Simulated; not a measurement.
The system is BaAs2Ru2.

```
CELL_PARAMETERS angstrom
-2.08560 2.08560 6.21246
2.08560 -2.08560 6.21246
2.08560 2.08560 -6.21246
ATOMIC_POSITIONS crystal
Ba 0.00000 0.00000 0.00000
Ru 0.25000 0.75000 0.50000
Ru 0.75000 0.25000 0.50000
As 0.34863 0.34863 0.00000
As 0.65137 0.65137 0.00000
```

The cell is a database's computed one.

| Property | Result |
| --- | --- |
| Program | unnamed code |
| Task | relaxation of cell and atoms |
| Functional | PBE |
| Potentials or basis | built-in PAW |
| Cutoff | 420 eV (not typed: the program's choice for these potentials) |
| k mesh | 9 × 9 × 9 |
| Occupations | fermi-dirac, width 0.05 eV |
| Spin | no spin polarisation |

At the start: volume 21.62 Å³/atom.

Question: How do energy, volume and symmetry change on relaxing?

Answer: It ends after 5 steps and the volume is 21.70 Å³/atom (+0.4 %); space group I4/mmm (No. 139, to 0.05 Å).

Step by step:
| step | energy change (eV) | largest force (eV/Å) | volume (Å³) |
| --- | --- | --- | --- |
| 1 | 0.0000 | 0.3962 | 108.09 |
| 2 | -0.0135 | 0.0726 | 108.43 |
| 3 | -0.0138 | 0.0007 | 108.58 |
| 4 | -0.0139 | 0.0000 | 108.49 |
| 5 | -0.0140 | 0.0001 | 108.49 |

Final structure:
```
Ba Ru As
1.0
    -2.09636    2.09636    6.17164
     2.09636   -2.09636    6.17164
     2.09636    2.09636   -6.17164
Ba Ru As
1 2 2
Cartesian
  0.0000 0.0000 0.0000
  2.0964 0.0000 3.0858
  0.0000 2.0964 3.0858
  0.0000 0.0000 4.3272
  0.0000 0.0000 8.0161
```

Caveat: the plane-wave basis is chosen anew once the cell has moved, so the energies of steps on either side of that aren't comparable.

The PBE cell relaxation behind this (5 atoms in its input) took 35 s of wall time on 2 threads of Intel Xeon Platinum 8488C (Sapphire Rapids), with a peak memory of 0.74 GiB. Command: `dft run input.yaml --threads 2 --pin off --max-ram 5632MiB --backend cpu --events-out ev --progress --plain --runs-dir out`. The host was shared with other jobs. The program was a development build.
